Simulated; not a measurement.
# Defect calculation, host SiC

Theory: DFT PBE, scalar-relativistic, plane waves, PAW. (420 eV cutoff, 2×2×2 k-mesh, shifted by half a step, Gaussian smearing of 0.01 eV, collinear spin in charge +1, -1 alone)

Host crystal, relaxed:

```xyz
4
Lattice="3.0919 0.0000 0.0000 -1.5460 2.6777 0.0000 0.0000 0.0000 5.0743" Properties=species:S:1:pos:R:3 pbc="T T T"
Si    0.0000    1.7851    2.5350
Si    1.5460    0.8926    5.0722
C     0.0000    1.7851    4.4421
C     1.5460    0.8926    1.9050
```

Supercell of 48 atoms, rows in host cell vectors: 2 2 1; -2 0 1; 0 -2 1. Atoms relax at the host's cell, keeping the symmetry that the supercell leaves at the site. The cell is small, so energies carry finite-size errors of tenths of an eV. The host's Kohn–Sham gap is 2.31 eV. Atoms are taken from and returned to the elements' standard states. Charged cells are corrected for image charges with the computed static dielectric tensor (mean 10.6) and aligned with the host's potential at far atoms (alignment terms reach 0.72 eV; the program doubts the alignment in some charges, where it is up to 0.72 eV). No band-filling term is added, and the Fermi level counts from the host's valence band top.

Spin-orbit coupling is left out, which matters for the bands and energies of heavy elements. Starting moments were lost in some runs.

The defect is a foreign atom on a C site at (0.333, 0.667, 0.875) of the host cell.

| charge | E_f at the valence band top (eV) | over the neutral state (eV) | moment (μB) | largest move (Å) | atoms near the site |
| --- | --- | --- | --- | --- | --- |
| +1 | 8.92 | -0.66 | 1.00 | 0.50 | 1 Si at 2.33 Å, 3 Si at 2.37 Å |
| 0 | 9.58 | 0.00 | 0.00 | 0.45 | 1 Si at 2.32 Å, 3 Si at 2.33 Å |
| -1 | 12.08 | 2.51 | 0.00 | 0.45 | 1 Si at 2.33 Å, 3 Si at 2.35 Å |

Among the charges computed the stable one is +1 at the valence band top, changing to 0 at 0.66 eV. In charge -1 the extra carrier would gain by moving to a band edge of the host, so it isn't bound in the gap. In charge -1 the cell has partly filled bands: a level of the defect may be part filled, the carrier may sit in the host's bands, or levels may cross between the k points, so transitions that involve it are doubtful.

Q: Which element is it? Judge by the nearest distance in charge 0 and covalent radii.
A. B
B. F
C. H
D. Pb
E. Sc

A: D. The nearest neighbour is Si at 2.32 Å, and the summed covalent radii with Si are 1.95 Å for B, 1.68 Å for F, 1.42 Å for H, 2.57 Å for Pb, 2.81 Å for Sc, so Pb fits best. Bonds can miss such sums by a tenth of an ångström or more.

Run times: 7 of the runs behind this needed 1.4 to 94 s of wall time each (median 3.5 s), on 1 to 4 threads of AMD EPYC 9R14 (Zen 4) or Arm Neoverse V1 (where recorded). Among them: PBE single point, 2.6 s on 4 threads; PBE relaxation (3 runs), 62 to 94 s each on 4 threads. Launch command of the longest: `dft run input.yaml --threads 4 --pin off --max-ram 6144MiB --backend cpu --events-out ev --progress --plain --runs-dir out`. This isn't a like-for-like benchmark. Some machines were shared, so the times are rough. The program was a development build.
